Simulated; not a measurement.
Crystal: Zn2SeS.

```xyz
4
Lattice="1.9537 1.1280 6.3837 -1.9537 1.1280 6.3837 0.0000 -2.2560 6.3837" Properties=species:S:1:pos:R:3 pbc="T T T"
Se    0.0000    0.0000   11.9603
Zn    0.0000    0.0000    9.5061
Zn    0.0000    0.0000    0.0717
S     0.0000    0.0000    2.4006
```

The cell comes from a database or a generator and needn't be the stable form of this composition.

Base run:

```yaml
Program: an electronic-structure code
Functional: PBE0
Potentials_or_basis: built-in PAW
Cutoff: 420 eV
Density_cutoff: 1680 eV
k_mesh: 6 × 6 × 6
Occupations: fermi-dirac, width 0.05 eV
Spin: no spin polarisation
```

Its results: band gap on the k mesh 3.26 eV, direct; largest force 0.031 eV/Å.

Q: After a change of settings the same cell gave: band gap on the k mesh 2.62 eV, direct; largest force 0.033 eV/Å. Which change was it?
A. functional from PBE0 to HSE06
B. functional from PBE0 to LDA; k mesh from 6 × 6 × 6 to 5 × 5 × 5
C. functional from PBE0 to PBEsol; k mesh from 6 × 6 × 6 to 8 × 8 × 8
D. functional from PBE0 to r2SCAN; cutoff from 420 eV to 500 eV; density cutoff from 1680 eV to 2000 eV; k mesh from 6 × 6 × 6 to 5 × 5 × 5

A: A.

Caveats: the PAW data sets come from PBE, with cores solved anew for the run's functional, which leaves a small shift of forces and pressure.

Not every run made on this cell is shown here.

Time and hardware: 11 timed runs behind this (inputs of 4 atoms) needed 5 s to 3.3 min of wall time each (median 48 s), on 2 threads of various AMD EPYC, Arm Neoverse and Intel Xeon processors, plus one NVIDIA H100 GPU for 2 of the runs. The hosts were shared, and the program was a development build.
